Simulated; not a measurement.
A surface is cut from this relaxed crystal of CoSi₂:

```cif
data_structure
_symmetry_space_group_name_H-M 'Fm-3m'
_symmetry_Int_Tables_number 225
_cell_length_a 5.3125
_cell_length_b 5.3125
_cell_length_c 5.3125
_cell_angle_alpha 90.000
_cell_angle_beta 90.000
_cell_angle_gamma 90.000
_cell_volume 149.93
loop_
_atom_site_label
_atom_site_type_symbol
_atom_site_symmetry_multiplicity
_atom_site_Wyckoff_symbol
_atom_site_fract_x
_atom_site_fract_y
_atom_site_fract_z
_atom_site_occupancy
Co1 Co 4 a 0.00000 0.00000 0.00000 1
Si1 Si 8 c 0.25000 0.25000 0.25000 1
```

Miller indices refer to the conventional cell of Fm-3m (No. 225), a = 5.313 Å, b = 5.313 Å, c = 5.313 Å, α = 90.00°, β = 90.00°, γ = 90.00°.

These are results of DFT PBEsol, scalar-relativistic, plane waves, PAW, not measurements. Cutoff 420 eV, Gaussian smearing of 0.10 eV, no spin polarisation. A dipole correction acts along the normal.

The slab isn't stoichiometric, so its surface energy depends on the chemical potentials; it is given with the excess atoms taken from the element's standard state, a limit at which the compound may itself be unstable, so the figure can be too low. The slab's middle planes relax by over 3 % too, so it holds no bulk-like region.

A relaxed slab with low-index faces, about a nanometre thick, has these properties:

```yaml
Surface_energy_with_the_excess_atoms_taken_from_the_elements: 1.95 J/m²
Work_function: 5.56 eV
```

(1) Which low-index plane was cut, and which atoms end it?

Spin polarisation was left out, and a magnetic state may lie lower.

Results:

(1) The (111) plane, with Si in the top plane and Si in the bottom one as cut, before relaxation. The planes from bottom to top: Si, Si, Co, Si, Si, Co, Si, Si, Co, Si, Si.

Run times: 6 of the runs behind this (inputs of 2 to 11 atoms) took 0.85 s to 1.7 min of wall time each (median 30 s), on 1 to 2 threads of AMD EPYC 7R43 (Zen 3) or AMD EPYC 9R45 (Zen 5), where recorded. Of these: PBEsol single point (2 runs, 3 to 11 atoms), 1.9 to 20 s each on 1 to 2 threads; PBEsol cell relaxation (3 atoms), 44 s on one thread; PBEsol relaxation (11 atoms), 1.7 min on one thread. Each time covers all that its run computed. Some hosts were shared with other jobs. The program was a development build.
